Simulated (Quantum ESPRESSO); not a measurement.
# Sn2Pt: equation of state with PBE+D3(BJ)

Sn2Pt:

```
CELL_PARAMETERS angstrom
0.00000 3.21250 3.21250
3.21250 0.00000 3.21250
3.21250 3.21250 0.00000
ATOMIC_POSITIONS crystal
Pt 0.00000 0.00000 0.00000
Sn 0.75000 0.75000 0.75000
Sn 0.25000 0.25000 0.25000
```

* Program: Quantum ESPRESSO 7.5
* Task: equation of state
* Functional: PBE
* Dispersion: D3(BJ)
* Potentials or basis: PseudoDojo 0.4.1 SR PBE standard
* Cutoff: 1143 eV
* Density cutoff: 4572 eV
* k mesh: 7 × 7 × 7
* Occupations: fermi-dirac, width 0.05 eV
* Spin: no spin polarisation

```yaml
Equilibrium_volume: 22.78 Å³/atom
Bulk_modulus: 106 GPa
Pressure_derivative_of_the_bulk_modulus: 4.9
```

Energy against volume, from the lowest point:
```csv
volume (Å³/atom),energy (meV/atom)
20.776,69.32
21.218,40.17
21.660,19.53
22.102,6.49
22.544,0.24
22.986,0.00
23.428,5.13
```

All runs of the series together: 9.9 min on 1 thread of Arm Neoverse V1, on a shared host.

The run has no spin-orbit coupling, so splittings on Pt are missing. Zero-point motion and thermal expansion aren't in these numbers.
